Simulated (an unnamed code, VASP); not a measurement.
**BN in VASP and in the unnamed code**

```
B N
1.0
     1.25112    0.72234    3.37293
    -1.25112    0.72234    3.37293
     0.00000   -1.44467    3.37293
B N
1 1
Direct
  0.23049 0.88439 0.88439
  0.33276 0.33276 0.33276
```

Change from the starting cell: all B atoms moved -0.500 Å, as atom 1 towards its neighbour atom 2 (N) at 1.445 Å.

Alike in both runs: task single point; functional PBE; dispersion D3(BJ); k mesh 12 × 12 × 12; occupations gaussian, width 0.05 eV; no spin polarisation.

|  | VASP | unnamed code |
| --- | --- | --- |
| version | VASP 6.6.1 | unnamed code |
| potentials or method | VASP PAW PBE potentials, release 64 (B, N) | scalar-relativistic, plane waves, PAW |
| plane-wave cutoff (eV) | 520 | 420 |
| valence electrons in the cell | 8 | 8 |

|  | VASP | unnamed code | unnamed code less VASP |
| --- | --- | --- | --- |
| gap on the k mesh at the Fermi level (eV) | 1.23 | 1.25 | +0.022 |
| least direct gap on the mesh (eV) | 3.21 | 3.22 | +0.016 |
| rms of the force components (eV/Å) | 2.529 | 2.550 | +0.0217 |

Atom by atom the forces differ by 0.022 eV/Å (rms over components).

Caveats: forces of over 1 eV/Å show positions far from the minimum, so gaps and moduli don't describe the material at rest. A k mesh can miss the band edges.

Cost of the runs:

|  | VASP | unnamed code |
| --- | --- | --- |
| wall time | not given | 6.6 s |
| run on | 1 core | 1 thread |
| processor | Intel Xeon 6975P-C (Granite Rapids) | not recorded |
| launch command | `mpirun -np 1 vasp_std > vasp.out` | `dft run input.yaml --threads 1 --pin off --max-ram 1228MiB --backend cpu --events-out ev --progress --plain --runs-dir out` |

Each run was timed once on a host shared with other jobs, which can slow it. A time includes anything else that the run computed. The unnamed code was a development build.
